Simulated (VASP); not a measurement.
Here is a VASP 6.6.1 calculation.

Contents of INCAR:

```
PREC     = Accurate       # precision mode
ENCUT    = 520            # plane-wave cutoff, eV
EDIFF    = 1E-7           # SCF threshold, eV
ISMEAR   = 0              # smearing method
SIGMA    = 0.15           # smearing width, eV
LREAL    = F              # projectors in reciprocal space
LASPH    = T              # aspherical terms in the spheres
NELM     = 100            # most SCF steps
ALGO     = Fast           # electronic algorithm
ISIF     = 2              # what is computed and relaxed
LWAVE    = F              # write WAVECAR
LCHARG   = T              # write CHGCAR
GGA      = CA             # functional
LELF     = T              # ELF
LVHAR    = T            
NBANDS   = 18             # bands
```

The input KPOINTS:

```
Automatic mesh
0
Gamma
  21 21 12
```

Contents of POSCAR:

```
AgPt
1.0
    2.6189473136      0.0000000000      0.0000000000
   -1.3094736568      2.2680749047      0.0000000000
    0.0000000000      0.0000000000      5.4148417778
Ag Pt
1 1
Direct
    0.0000000000      0.0000000000      0.5000000000
    0.6666666667      0.3333333333      0.0000000000
```

Potentials or basis: VASP PAW LDA potentials, release 64 (Ag, Pt).

Command:

```console
$ cat potpaw_LDA.64/Ag/POTCAR potpaw_LDA.64/Pt/POTCAR > POTCAR
$ mpirun -np 1 vasp_std > vasp.out
```

(1) What does it give for the band gap on the k mesh?

(2) Estimate the pressure.

Results:

(1) none (metal or under the smearing width).

(2) 2.8 GPa.

Time and hardware: the LDA single point behind this (2 atoms in its input) needed 1.7 min of wall time on one MPI rank of Intel Xeon Platinum 8488C (Sapphire Rapids). The host was shared with other jobs, which can slow a run.
